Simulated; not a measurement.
# BaMn2Sb2 (I4/mmm) in the unnamed code: notebook

The runs below take BaMn2Sb2 through single point, with PBEsol.

Everything below comes from runs of the unnamed code. Logs are shortened: lines on timing, memory, paths and dates and some standing lists are left out, and cuts for length are marked.

## 1. The crystal as given

It takes space group I4/mmm (No. 139, tetragonal). The conventional cell has a = 4.530 Å, b = 4.530 Å, c = 12.944 Å, α = 90.00°, β = 90.00°, γ = 90.00°. Around Ba (site symmetry 4/mmm) lie 8 Sb at 3.66 Å and 8 Mn at 3.95 Å. Around Sb (site symmetry 4mm) lie 4 Mn at 2.70 Å. Mn (site symmetry -4m2) has 4 Sb at 2.70 Å as nearest neighbours.

The cell is a database's computed one.

## 2. Single point, PBEsol, collinear spin, ferromagnetic start

File input.yaml:

```yaml
crystal:
  lattice:
    - [-2.265153, 2.265153, 6.471912]
    - [2.265153, -2.265153, 6.471912]
    - [2.265153, 2.265153, -6.471912]
  atoms:
    - { symbol: Ba, position: [0.0, 0.0, 0.0] }
    - { symbol: Sb, position: [0.363767, 0.363767, 0.0] }
    - { symbol: Sb, position: [0.636233, 0.636233, 0.0] }
    - { symbol: Mn, position: [0.25, 0.75, 0.5], spin: 4.0 }
    - { symbol: Mn, position: [0.75, 0.25, 0.5], spin: 4.0 }
hamiltonian:
  xc: pbesol
  pseudopotentials: { kind: paw }
magnetization:
  spin_polarized: true
kpoints:
  mp_grid: { grid: [8, 8, 8] }
scf:
  occupations: { method: fermi_dirac, width: 0.05 }
output:
  forces: true
  stress: true
  eigenvalues: true
```

Potentials or basis: unnamed-code PAW.

On the command line:

```bash
dft run input.yaml --threads 2 --pin off --max-ram 5632MiB --backend cpu --events-out ev --progress --plain --runs-dir out
```

The program printed:

```text
Warning: RAYON_NUM_THREADS=2 ignored (pool sized by the plan → 2); use --threads N
basis.fft_grid_basis auto: the FFT boxes are laid along the combinations [[1, 0, 1], [0, 1, 1], [0, 0, 1]] of the cell's own vectors, 4.530, 4.530 and 7.221 Å long. The dense box has 32×32×50 points. Along the cell's own vectors, as sized, it would have 50×50×50, 2.44 times as many. Of the 16 symmetry operations that the crystal satisfies within crystal.symmetry.tolerance (time reversal apart; of a slab, those that keep its plane) the dense box along the cell's own vectors carries 16, and the one as laid loses 12 of those. basis.fft_grid_basis: typed keeps the cell's own vectors: state it where this run's energies or levels are differenced outside the engine with another run's, or held beside a run that keeps those vectors.
Engine: dft, aarch64-unknown-linux-gnu
Pseudopotentials: kind: paw
Pseudopotential: Ba, paw, valence charge 10, recommended cutoff 420 eV (normal), Ba.paw
Pseudopotential: Sb, paw, valence charge 15, recommended cutoff 420 eV (normal), Sb.paw
Pseudopotential: Mn, paw, valence charge 15, recommended cutoff 420 eV (normal), Mn.paw
Functional definition: PBEsol
  exchange = pbesol_x
  correlation = pbesol_c
Crystal: 5 atoms, lattice volume = 132.827 Å³
Basis set: ecut = 420 eV, 2573 PW (Γ), FFT grids on a1+a3, a2+a3, a3, exchange–correlation on 64×64×100 points (8 copies of the dense FFT grid, shifted against one another)
Bands: 47, of which v1, the nominal top of the filled ones, is band 35 counted from 1 (34 counted from 0)
Symmetry: 16 space group operations
Space group: I4/mmm (ITA 139), of the structure as read, at distance tolerance 5.1e-5 Å
Magnetic group: BNS 139.531 (UNI 1191), of the structure as read, at distance tolerance 5.1e-5 Å
k-points: 59 of 512
Non-local potential: Ba, projectors of the file, l = 0: 3, l = 1: 2, l = 2: 2, l = 3: 2
Non-local potential: Sb, projectors of the file, l = 0: 2, l = 1: 2, l = 2: 2, l = 3: 2
Non-local potential: Mn, projectors of the file, l = 0: 3, l = 1: 2, l = 2: 3, l = 3: 1
PAW form: soft (Blöchl's): semilocal exchange-correlation on the pseudo side does not see the compensation charge
PAW frozen core: Ba, regenerated for the run's functional, and the local potential with it (the file was generated under x = pbe(κ = 0.804, μ = 0.2195149727645171), c = pbe(β = 0.06672455060314922))
PAW frozen core: Sb, regenerated for the run's functional, and the local potential with it (the file was generated under x = pbe(κ = 0.804, μ = 0.2195149727645171), c = pbe(β = 0.06672455060314922))
PAW frozen core: Mn, regenerated for the run's functional, and the local potential with it (the file was generated under x = pbe(κ = 0.804, μ = 0.2195149727645171), c = pbe(β = 0.06672455060314922))
PAW one-centre angular grid: Ba, 194 points (default); XC on 64 Gauss nodes
PAW one-centre angular grid: Sb, 590 points (default); XC on 64 Gauss nodes
PAW one-centre angular grid: Mn, 590 points (default); XC on 64 Gauss nodes
Initial density: superposition of atomic densities (chi_scale 0.1, normalization cell, long waves kept (reshape's long-wave potential 0.01 eV rms))
Starting moments: Σ|m| = 8 μB on 2 of 5 sites
Initial wavefunctions: pseudopotential atomic-orbital guess
Functional: x = pbesol(κ = 0.804, μ = 0.12345679012345678), c = pbesol(β = 0.046)
SCF iter   1: F=—  HF=-26417.266733 eV  |F-HF|=—  |Δ(HF+E_count)|=         —  Δρ=2.22e-2 (↑2.22e-2 ↓1.68e-2)  dr2=3.64e0  dr2_m=4.10e-2  M=7.813 μB ∫|m|=8.170 μB  β_m=0.30  ethr=3.10e-3  ⟨swp⟩=10.8  Hψ=27347  notcnv=0  defer=21
Mixer restart at iter 1: flushing history
preconditioner: auto → Kerker (q_TF=auto, 2.452 Å⁻¹)  [metal: Δε(μ)=0.002 eV  Ē_g=7.937 eV  σ=0.050 eV  W_gap=0.01  n_scr=32 (ndim 8)  ℏωp=18.2 eV  f_vac=0.000  D(μ)=5.59/eV (n_scr^D=32)]
spin=Collinear: Kerker preconditioning applied to the charge; magnetization (m = ρ↑ − ρ↓) channel mixes plain (no charge-response kernel on spin).
SCF iter   2: F=—  HF=-26417.333014 eV  |F-HF|=—  |Δ(HF+E_count)|=   6.63e-2  Δρ=1.35e-2 (↑1.34e-2 ↓1.35e-2)  dr2=1.99e0  dr2_m=1.07e-2  M=7.707 μB ∫|m|=8.082 μB  β_m=0.59  ethr=3.10e-3  ⟨swp⟩=2.8  Hψ=7805  notcnv=0  defer=313
SCF iter   3: F=—  HF=-26417.488560 eV  |F-HF|=—  |Δ(HF+E_count)|=   1.56e-1  Δρ=6.88e-3 (↑3.34e-3 ↓6.88e-3)  dr2=2.33e-1  dr2_m=8.25e-3  M=7.540 μB ∫|m|=7.952 μB  β_m=0.70  ethr=2.84e-3  ⟨swp⟩=3.8  Hψ=11702  notcnv=0  defer=315
SCF iter   4: F=—  HF=-26417.476061 eV  |F-HF|=—  |Δ(HF+E_count)|=         —  Δρ=6.57e-3 (↑6.57e-3 ↓1.99e-3)  dr2=5.34e-2  dr2_m=8.83e-3  M=7.491 μB ∫|m|=7.917 μB  β_m=0.70  ethr=3.33e-4  ⟨swp⟩=3.6  Hψ=12741  notcnv=0  defer=317
Mixer restart at iter 4: flushing history
SCF iter   5: F=—  HF=-26417.483920 eV  |F-HF|=—  |Δ(HF+E_count)|=   7.86e-3  Δρ=3.96e-3 (↑3.96e-3 ↓8.79e-4)  dr2=2.78e-2  dr2_m=4.09e-3  M=7.583 μB ∫|m|=7.988 μB  β_m=0.58  ethr=7.62e-5  ⟨swp⟩=2.6  Hψ=11407  notcnv=0  defer=317
SCF iter   6: F=—  HF=-26417.473176 eV  |F-HF|=—  |Δ(HF+E_count)|=   1.07e-2  Δρ=1.18e-3 (↑7.29e-4 ↓1.18e-3)  dr2=4.56e-3  dr2_m=2.11e-4  M=7.586 μB ∫|m|=7.990 μB  β_m=0.79  ethr=3.97e-5  ⟨swp⟩=2.4  Hψ=10833  notcnv=0  defer=317
SCF iter   7: F=—  HF=-26417.476423 eV  |F-HF|=—  |Δ(HF+E_count)|=   3.25e-3  Δρ=7.80e-4 (↑7.80e-4 ↓7.27e-4)  dr2=6.77e-4  dr2_m=5.91e-4  M=7.648 μB ∫|m|=8.040 μB  β_m=0.90  ethr=6.51e-6  ⟨swp⟩=2.2  Hψ=11379  notcnv=0  defer=324
SCF iter   8: F=—  HF=-26417.476381 eV  |F-HF|=—  |Δ(HF+E_count)|=   4.16e-5  Δρ=2.34e-4 (↑2.34e-4 ↓1.10e-4)  dr2=1.23e-4  dr2_m=1.61e-5  M=7.658 μB ∫|m|=8.048 μB  β_m=0.95  ethr=9.67e-7  ⟨swp⟩=2.0  Hψ=7986  notcnv=0  defer=323
SCF iter   9: F=—  HF=-26417.476357 eV  |F-HF|=—  |Δ(HF+E_count)|=   2.46e-5  Δρ=8.54e-5 (↑3.74e-5 ↓8.54e-5)  dr2=2.38e-5  dr2_m=1.41e-6  M=7.659 μB ∫|m|=8.050 μB  β_m=0.97  ethr=1.76e-7  ⟨swp⟩=2.0  Hψ=9102  notcnv=0  defer=323
SCF iter  10: F=—  HF=-26417.476359 eV  |F-HF|=—  |Δ(HF+E_count)|=   2.23e-6  Δρ=2.32e-5 (↑1.26e-5 ↓2.32e-5)  dr2=1.33e-6  dr2_m=3.19e-7  M=7.658 μB ∫|m|=8.049 μB  β_m=0.99  ethr=3.40e-8  ⟨swp⟩=2.0  Hψ=8486  notcnv=0  defer=323
SCF iter  11: F=—  HF=-26417.476359 eV  |F-HF|=—  |Δ(HF+E_count)|=   2.30e-7  Δρ=8.07e-6 (↑3.04e-6 ↓8.07e-6)  dr2=2.70e-7  dr2_m=1.42e-8  M=7.658 μB ∫|m|=8.049 μB  β_m=0.99  ethr=1.90e-9  ⟨swp⟩=2.0  Hψ=7612  notcnv=0  defer=323
SCF iter  12: F=—  HF=-26417.476359 eV  |F-HF|=—  |Δ(HF+E_count)|=   3.84e-8  Δρ=2.96e-6 (↑2.96e-6 ↓1.78e-6)  dr2=4.28e-8  dr2_m=6.06e-10  M=7.658 μB ∫|m|=8.049 μB  β_m=1.00  ethr=3.86e-10  ⟨swp⟩=2.0  Hψ=7583  notcnv=0  defer=323
SCF iter  13: F=-26417.476359 eV  HF=-26417.476359 eV  |F-HF|=6.63e-9  |Δ(HF+E_count)|=   4.16e-9  Δρ=1.40e-6 (↑7.87e-7 ↓1.40e-6)  dr2=8.07e-9  dr2_m=1.71e-10  M=7.658 μB ∫|m|=8.049 μB  ethr=6.11e-11  ⟨swp⟩=12.7  Hψ=26975  notcnv=0
SCF 1 converged in 13 iterations: F = -26417.476359 eV  dr2 = 8.07e-9
WARN: an SCF from antiferromagnetic starting moments (0.00, 0.00, 0.00, -4.00, 4.00 Bohr magnetons, atom by atom) was not made, by what the run has read of turns of its moments that order reads lower: the deck asks for what bars it, or types moments that do (magnetization.spin_polarized, in the input reference, names some of the keys), or the run goes by scf.lower_state_search: light, the default, which as a rule tries one only behind a close that has lost an order of both signs, or on which an open d or half-filled 4f shell of a PAW file has lost a moment that was set nearer to Hund's than to what is left; or, under a Hubbard U, one that names an f shell that the input leaves bare beside given moments, or a larger moment for a shell of low spin that is given one. standard, with a start from the atoms, tries one behind each close (in a relaxation, ahead of its steps or at their end). To set out from that order, type those moments (crystal.atoms[].spin; where shells were raised to Hund's moment, beside crystal.symmetry.detect: false) under scf.lower_state_search: light. The bands of the close that named these starting moments, or of the one ahead of a search that led to it (under cold or Methfessel-Paxton smearing those of the Gaussian ahead of it) read a cost of -257.29 meV for the turn to them, carried on from a small turn (-257.29 by the pairs of d shells alone)
SCF converged after 13 iterations
Magnetization: 7.6583 μB (38.8291 up, 31.1709 down)
Absolute magnetization: 8.0590 μB (∫|ρ↑−ρ↓|, with the PAW one-centre terms)
Spin contamination: 0.2784 ħ² per cell (⟨S²⟩ above its minimum at these occupations)
Per-site moments (μB) at R_I (Å): [(0.04844090058666661, 1.5083817653356155), (-0.04968025052240368, 1.1144685909471637), (-0.049680250522403845, 1.1144685909471637), (3.59005687757585, 1.1144685909471637), (3.59005687757585, 1.1144685909471637)]
Free energy (F): -26417.476359 eV
Harris-Foulkes:  -26417.476359 eV  (|F-HF|=6.63e-9)
Internal energy: -26417.436162 eV  (E = F + TS)
E sigma→0 (E₀):  -26417.456261 eV
Entropy (-TS):   -0.040197 eV (-8.039 meV/atom)
Fermi energy:    10.558747 eV
--- Per-component energies (eV) ---
  E_band       = -949.096921
  E_kinetic    = 1189.525809
  E_local      = -9379.436708  (includes V_loc(G=0)·N_el)
  E_nonlocal   = 1290.088390
  E_hartree    = 4103.864410
  E_xc         = -664.085959
  E_vxc        = -614.551967  (∫ρ·V_xc dr)
  E_paw        = -16693.987578  (= ΣΔE_a)
  E_vpaw       = -1642.458190  (= ΣTr[D̂ρ^β])
  E_aug_tail   = -0.000026  (compensation charges beyond the density's cutoff)
  E_ewald      = -6264.558950
  E_core_change = 1.154448  (= ΣΔE_core)
  E_smearing   = -0.040197  (= −TS)
  E_closure    = -0.000000  (closes the sum)
  Σ components = -26417.476359   (vs F -26417.476359, Δ=0.00e0)
--- Forces (eV/Å), atoms counted from 1 ---
  atom   1  Ba     0.00000000     0.00000000     0.00000000
  atom   2  Sb     0.00000000     0.00000000    -0.14199254
  atom   3  Sb    -0.00000000     0.00000000     0.14199254
  atom   4  Mn     0.00000000    -0.00000000     0.00000000
  atom   5  Mn     0.00000000     0.00000000     0.00000000
  max |Σ_I F_I| component: 9.54e-18 eV/Å
--- Stress (GPa, compression-positive) ---
       -2.921696       0.000000      -0.000000
        0.000000      -2.921696      -0.000000
        0.000000       0.000000      -2.508505
  P = ⅓ Tr σ = -2.7840 GPa (-27.840 kbar)
--- Band table (eV; the first three rows and the last of 118) ---
  k-point 0 ↑: bands = ["-70.2144", "-70.2111", "-39.2611", "-39.2568", "-39.0274", "-39.0274", "-39.0041", "-39.0041", "-18.0123", "-18.0123", "-18.0091", "-18.0079", "-18.0079", "-17.9872", "-17.9812", "-17.9795", "-17.9563", "-17.9535", "-17.5175", "-2.7896", "-2.6881", "-2.6881", "-0.0850", "1.6649", "5.5399", "6.9935", "6.9935", "7.2350", "7.5331", "7.7249", "7.7249", "8.1325", "8.2701", "8.6572", "8.9885", "8.9885", "9.1916", "10.6968", "11.4055", "11.4055", "12.6018", "12.6762", "13.0220", "13.7452", "14.1470", "14.4928", "14.9694"]
  k-point 1 ↑: bands = ["-70.2141", "-70.2114", "-39.2608", "-39.2571", "-39.0278", "-39.0237", "-39.0079", "-39.0038", "-18.0141", "-18.0125", "-18.0087", "-18.0083", "-18.0077", "-17.9870", "-17.9805", "-17.9791", "-17.9565", "-17.9538", "-17.5123", "-2.7661", "-2.7641", "-2.7236", "0.1312", "1.6225", "5.7414", "6.7549", "7.0570", "7.3100", "7.3113", "7.6122", "7.7796", "8.1509", "8.2691", "8.5503", "8.5681", "8.8749", "9.3964", "10.2267", "10.5185", "12.2062", "12.6149", "13.2238", "13.4956", "13.7982", "14.4965", "14.8282", "14.9145"]
  k-point 2 ↑: bands = ["-70.2135", "-70.2119", "-39.2600", "-39.2578", "-39.0287", "-39.0170", "-39.0148", "-39.0031", "-18.0168", "-18.0127", "-18.0093", "-18.0083", "-18.0072", "-17.9863", "-17.9787", "-17.9781", "-17.9580", "-17.9546", "-17.5000", "-2.8817", "-2.8080", "-2.7156", "0.5850", "1.5660", "5.8193", "6.4673", "6.6827", "7.2361", "7.5179", "7.7657", "7.8294", "8.0347", "8.1506", "8.3631", "8.3866", "8.5482", "9.4153", "9.7142", "9.9827", "11.9028", "13.0094", "13.4208", "13.4553", "13.7149", "14.3444", "14.8152", "15.6858"]
  k-point 58 ↓: bands = ["-66.4056", "-66.4018", "-35.4202", "-35.4146", "-35.3359", "-35.3359", "-35.3077", "-35.3077", "-18.0242", "-18.0242", "-18.0228", "-18.0160", "-18.0160", "-17.9997", "-17.9908", "-17.9876", "-17.9719", "-17.9704", "-17.4974", "-2.8372", "-2.6450", "-2.6450", "0.7077", "0.9000", "7.2351", "8.2017", "8.4739", "8.4739", "8.4908", "8.4908", "10.1732", "10.2209", "10.4567", "11.8232", "11.8232", "11.8884", "12.0723", "12.5517", "12.5570", "13.3247", "13.3247", "13.9417", "14.1933", "14.4152", "15.1328", "15.1328", "15.1503"]
```

Run time: 39 s. Hardware: 2 threads of Arm Neoverse V2, shared host; peak memory 0.8 GiB.

What came out:

```yaml
Free_energy: -26417.4764 eV
Pressure: -2.8 GPa
Largest_force: 0.142 eV/Å
Band_gap_on_the_k_mesh: none (metal or under the smearing width)
Net_moment: 7.66 μB per cell
Absolute_moment: 8.06 μB per cell
Site_moments: Ba +0.05; Sb -0.05; Mn +3.59 μB
```

Forces in eV/Å, atoms in the order of the input:
```
Ba   0.000  0.000  0.000
Sb   0.000  0.000 -0.142
Sb   0.000  0.000  0.142
Mn   0.000  0.000  0.000
Mn   0.000  0.000  0.000
```

Levels at points of the mesh, in eV from the Fermi level:
Spin up:
| k point | band 35 | band 36 | band 37 | band 38 | band 39 | band 40 | band 41 | band 42 | band 43 | band 44 |
| --- | --- | --- | --- | --- | --- | --- | --- | --- | --- | --- |
| (0.00, 0.00, 0.00) | -1.57 | -1.57 | -1.37 | 0.14 | 0.85 | 0.85 | 2.04 | 2.12 | 2.46 | 3.19 |
| (0.00, 0.00, -0.50) | -2.15 | -1.91 | -1.63 | -1.19 | -1.17 | -0.85 | 2.39 | 3.13 | 3.51 | 5.04 |
| (0.00, -0.50, 0.00) | -2.39 | -2.06 | -0.41 | -0.32 | -0.14 | 0.57 | 1.94 | 2.36 | 2.62 | 2.83 |
| (-0.50, -0.50, -0.50) | -1.41 | -1.37 | -0.95 | -0.93 | 0.31 | 1.07 | 1.07 | 1.79 | 3.26 | 3.56 |
Spin down:
```
              k point  band 29  band 30  band 31  band 32  band 33  band 34
   (0.00, 0.00, 0.00)    -2.00    -1.69    -0.40     0.44     0.53     0.57
  (0.00, 0.00, -0.50)    -2.30    -0.94    -0.68     0.03     0.09     0.36
  (0.00, -0.50, 0.00)    -1.83    -1.57     0.21     0.37     0.45     0.49
(-0.50, -0.50, -0.50)    -2.07    -2.07    -0.39    -0.34    -0.10     1.26
```

Caveat: the magnetic or orbital state may not be the lowest; only a ferromagnetic start was run, and an antiferromagnetic order may lie lower in energy; the PAW data sets come from PBE, with cores solved anew for the run's functional, which leaves a small shift of forces and pressure. The run has no spin-orbit coupling, so splittings on Ba, Sb are missing.

## 3. Single point, PBEsol, collinear spin, ferromagnetic start

input.yaml, as its differences from that of step 2:

```diff
@@ -13,3 +13,3 @@
   xc: pbesol
-  pseudopotentials: { kind: paw }
+  pseudopotentials: { kind: paw, source: jth, xc_functional: pbe }
 magnetization:
@@ -24 +24,5 @@
   eigenvalues: true
+  write_density: true
+  write_potential: true
+  elf: true
+  volumetric_format: npy
```

Potentials or basis: JTH PAW.

On the command line:

```bash
dft run input.yaml --threads 2 --pin off --max-ram 5632MiB --backend cpu --events-out ev --progress --plain --runs-dir out
```

The program printed:

```text
Warning: the checks of this Ba dataset prove no rule for summing its radial tables, as where they were carried onto another mesh than they were made on, and Gregory's rule is taken, under which a leading mesh point left out moves its sums only by what lay on the interval it spanned. That does not make them correct, and they differ from Quantum ESPRESSO's on this file; a re-export a fraction of a mesh step off can move them. hamiltonian.pseudopotentials.radial_quadrature: simpson_from_first_knot sums it by `pw.x`'s rule; on a PAW file no value gives `pw.x`'s numbers. What more to know: hamiltonian.pseudopotentials.radial_quadrature, in the input reference
Warning: the checks of this Sb dataset prove no rule for summing its radial tables, as where they were carried onto another mesh than they were made on, and Gregory's rule is taken, under which a leading mesh point left out moves its sums only by what lay on the interval it spanned. That does not make them correct, and they differ from Quantum ESPRESSO's on this file; a re-export a fraction of a mesh step off can move them. hamiltonian.pseudopotentials.radial_quadrature: simpson_from_first_knot sums it by `pw.x`'s rule; on a PAW file no value gives `pw.x`'s numbers. What more to know: hamiltonian.pseudopotentials.radial_quadrature, in the input reference
[... 93 lines left out ...]
  k-point 1 ↑: bands = ["-69.8484", "-69.8456", "-38.8941", "-38.8904", "-38.6573", "-38.6532", "-38.6375", "-38.6334", "-17.6421", "-17.6401", "-17.6391", "-17.6360", "-17.6354", "-17.6175", "-17.6069", "-17.6054", "-17.5857", "-17.5831", "-17.1892", "-2.4305", "-2.4303", "-2.3909", "0.5053", "1.9982", "6.1185", "7.1390", "7.4415", "7.6919", "7.6945", "7.9989", "8.1615", "8.5366", "8.6531", "8.9316", "8.9530", "9.2523", "9.7788", "10.5968", "10.9083", "12.6195", "12.9999", "13.5965", "13.9511", "14.1886", "14.8683", "15.2172", "15.2794"]
  k-point 2 ↑: bands = ["-69.8478", "-69.8462", "-38.8933", "-38.8911", "-38.6582", "-38.6466", "-38.6443", "-38.6327", "-17.6447", "-17.6404", "-17.6387", "-17.6370", "-17.6349", "-17.6168", "-17.6051", "-17.6045", "-17.5874", "-17.5838", "-17.1768", "-2.5470", "-2.4748", "-2.3806", "0.9583", "1.9426", "6.1997", "6.8485", "7.0614", "7.6176", "7.9046", "8.1514", "8.2074", "8.4194", "8.5370", "8.7461", "8.7717", "8.9282", "9.7980", "10.0858", "10.3600", "12.3073", "13.3854", "13.7900", "13.8893", "14.1308", "14.7148", "15.2112", "16.2173"]
  k-point 58 ↓: bands = ["-66.0396", "-66.0358", "-35.0589", "-35.0533", "-34.9695", "-34.9695", "-34.9413", "-34.9413", "-17.6534", "-17.6520", "-17.6520", "-17.6438", "-17.6438", "-17.6303", "-17.6175", "-17.6142", "-17.6014", "-17.6000", "-17.1751", "-2.5003", "-2.3133", "-2.3133", "1.0791", "1.2730", "7.6125", "8.5930", "8.8580", "8.8580", "8.8688", "8.8688", "10.5603", "10.5929", "10.8296", "12.2075", "12.2075", "12.2686", "12.4537", "12.9268", "12.9339", "13.6969", "13.6969", "14.3129", "14.5515", "15.1195", "15.4968", "15.4968", "15.5144"]
```

v_z.tsv:

```text
# z_ang	v_es[eV]	v_tot_up[eV]	v_tot_dn[eV]
# format = dft-planar-average/11
# xc	pbesol
# density_cutoff_ev	7800
# datasets	Ba=:gregory:soft:shift=-687320	Sb=:gregory:soft:shift=-1797571	Mn=:gregory:soft:shift=-838732
# lattice	-2.265153000	2.265153000	6.471912000
# lattice	2.265153000	-2.265153000	6.471912000
# lattice	2.265153000	2.265153000	-6.471912000
# sites	5
# site	56	0.000000000	0.000000000	0.000000000
# site	51	0.000000000	0.000000000	4.708536025
# site	51	0.000000000	0.000000000	8.235287975
# site	25	2.265153000	-0.000000000	3.235956000
# site	25	-0.000000000	2.265153000	3.235956000
0.000000	2.043442e-1	-1.046870e1	-1.061257e1
0.066864	2.203756e-1	-1.045123e1	-1.059439e1
0.133728	2.682929e-1	-1.039901e1	-1.054001e1
0.200592	3.477151e-1	-1.031243e1	-1.044982e1
0.267456	4.579128e-1	-1.019223e1	-1.032452e1
0.334320	5.979640e-1	-1.003930e1	-1.016499e1
[... 100 lines left out ...]
7.087593	2.682929e-1	-1.039901e1	-1.054001e1
7.154457	2.203756e-1	-1.045123e1	-1.059439e1
```

Run time: 6.9 min. Hardware: 2 threads of Arm Neoverse V2, shared host; peak memory 4.6 GiB.

What came out:

```
Free energy            : -26381.7902 eV
Pressure               : -2.6 GPa
Largest force          : 0.156 eV/Å
Band gap on the k mesh : none (metal or under the smearing width)
Net moment             : 7.65 μB per cell
Absolute moment        : 8.05 μB per cell
Site moments           : Ba +0.05; Sb -0.05; Mn +3.59 μB
```

Forces on the atoms (eV/Å):
```
Ba   0.000  0.000  0.000
Sb   0.000  0.000 -0.156
Sb   0.000  0.000  0.156
Mn   0.000  0.000  0.000
Mn   0.000  0.000  0.000
```

Stress tensor (GPa, compression positive):
```
-2.72  0.00  0.00
 0.00 -2.72  0.00
 0.00  0.00 -2.34
```

Caveat: this barium file gives pressures and gaps apart from those of other sets; the magnetic or orbital state may not be the lowest; only a ferromagnetic start was run, and an antiferromagnetic order may lie lower in energy.
